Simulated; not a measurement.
Bulk crystal (AlGaN$_{2}$) after relaxation:

```cif
data_structure
_symmetry_space_group_name_H-M 'P3m1'
_symmetry_Int_Tables_number 156
_cell_length_a 3.1467
_cell_length_b 3.1467
_cell_length_c 5.0964
_cell_angle_alpha 90.000
_cell_angle_beta 90.000
_cell_angle_gamma 120.000
_cell_volume 43.70
loop_
_atom_site_label
_atom_site_type_symbol
_atom_site_symmetry_multiplicity
_atom_site_Wyckoff_symbol
_atom_site_fract_x
_atom_site_fract_y
_atom_site_fract_z
_atom_site_occupancy
Al1 Al 1 a 0.00000 0.00000 0.99953 1
Ga1 Ga 1 c 0.66667 0.33333 0.49720 1
N1 N 1 c 0.66667 0.33333 0.11256 1
N2 N 1 a 0.00000 0.00000 0.62711 1
```

Miller indices refer to the conventional cell of P3m1 (No. 156), a = 3.147 Å, b = 3.147 Å, c = 5.096 Å, α = 90.00°, β = 90.00°, γ = 120.00°. The bulk's gap is 2.82 eV.

The (001) slab of 12 planes, 13.4 Å thick with 15 Å of vacuum as cut; outer planes N (top) and Al (bottom).

The calculation used DFT PBEsol, scalar-relativistic, plane waves, PAW. Settings: cutoff 420 eV, Γ-centred mesh 9×9×1 on the computed 12-atom cell, Gaussian smearing of 0.05 eV; no spin polarisation. The cell repeats along c with a dipole correction in the vacuum.

This cut of an insulator is polar or leaves open shells, so the slab is metallic here; real surfaces compensate by reconstruction or adsorbates.

With the atoms at the bulk's places:

```yaml
Surface_energy_mean_of_both_faces: 3.86 J/m²
Gap_of_the_slab_on_the_mesh: none (metal or semimetal)
Work_function: 7.70 eV (top), 4.42 eV (bottom)
Dipole_of_the_slab_along_+c_per_cell: -0.16 e·Å
```

Q: What changes when all atoms relax within this surface cell and its symmetry?

A: The energy falls by 0.355 J/m² a face, and the largest move is 0.33 Å.

```json
{
  "Surface energy (mean of both faces)": "3.50 J/m²",
  "Gap of the slab on the mesh": "none (metal or semimetal)",
  "Work function": "6.37 eV (top), 4.03 eV (bottom)",
  "Dipole of the slab along +c, per cell": "-0.11 e·Å"
}
```

| plane (bottom to top) | atoms | spacing to next, bulk (Å) | relaxed (Å) | change (%) |
| --- | --- | --- | --- | --- |
| 1 | Al | 0.576 | 0.489 | -15.1 |
| 2 | N | 1.960 | 2.063 | +5.3 |
| 3 | Ga | 0.662 | 0.577 | -12.9 |
| 4 | N | 1.898 | 1.963 | +3.4 |
| 5 | Al | 0.576 | 0.482 | -16.3 |
| 6 | N | 1.960 | 2.034 | +3.8 |
| 7 | Ga | 0.662 | 0.571 | -13.8 |
| 8 | N | 1.898 | 1.973 | +4.0 |
| 9 | Al | 0.576 | 0.409 | -29.0 |
| 10 | N | 1.960 | 2.089 | +6.6 |
| 11 | Ga | 0.662 | 0.318 | -51.9 |
| 12 | N |  |  |  |

Spin polarisation was left out, and a magnetic state may lie lower.

Wall time of the runs, where recorded: PBEsol single point (2 runs, 4 to 12 atoms), 11 to 27 s each; PBEsol cell relaxation (4 atoms), 37 s; PBEsol relaxation (12 atoms), 3.8 min. They ran on one thread of various AMD EPYC, Arm Neoverse and Intel Xeon processors. Launch command: `dft run input.yaml --threads 1 --pin off --max-ram 2560MiB --backend cpu --events-out ev --progress --plain --runs-dir out`. Each time covers all that its run computed. The hosts were shared, so the times are rough. The program was a development build.
